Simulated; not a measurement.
Yb: one input, then a changed one

The cell comes from COD entry 9010997, which wasn't checked; take it as a given geometry.

First run: DFT, PBEsol, all-electron LAPW, scalar-relativistic.

Command: `dft run input.yaml --threads 1 --pin off --max-ram 3072MiB --backend cpu --events-out ev --progress --plain --runs-dir out` The run took 32 s on 1 thread of Arm Neoverse V1, on a shared host, peak memory 0.32 GiB.

```yaml
crystal:
  lattice:
    - [0.0, 2.7431, 2.7431]
    - [2.7431, 0.0, 2.7431]
    - [2.7431, 2.7431, 0.0]
  atoms:
    - { symbol: Yb, position: [0.0, 0.0, 0.0] }
kpoints:
  mp_grid: { grid: [12, 12, 12] }
  band_path:
    path:
      - [0.0, 0.0, 0.0]
      - [0.5, 0.0, 0.5]
      - [0.625, 0.25, 0.625]
      - [0.375, 0.375, 0.75]
      - [0.0, 0.0, 0.0]
      - [0.5, 0.5, 0.5]
      - [0.5, 0.25, 0.75]
      - [0.5, 0.0, 0.5]
    npoints: 5
scf:
  occupations: { method: fermi_dirac, width: 0.05 }
hamiltonian:
  xc: pbesol
  pseudopotentials: { kind: all_electron, lapw: { basis_error: 0.00025 } }
output:
  forces: true
  stress: true
  eigenvalues: true
```

Result: converged; pressure -3.29 GPa; no gap on the k mesh; 14 SCF iterations.

Where the f shell is localised, expect the real compound to differ from this run without U.

No spin–orbit coupling, which matters for the heavy atoms here.

The input is then changed:

```diff
@@ -7,5 +7,5 @@
     - { symbol: Yb, position: [0.0, 0.0, 0.0] }
 kpoints:
-  mp_grid: { grid: [12, 12, 12] }
+  mp_grid: { grid: [8, 8, 8] }
   band_path:
     path:
```

Q: What does the second run give?

A: It converged; energy at zero smearing -5.0 meV/atom from the first run; pressure -3.28 GPa; no gap on the k mesh; 14 SCF iterations.
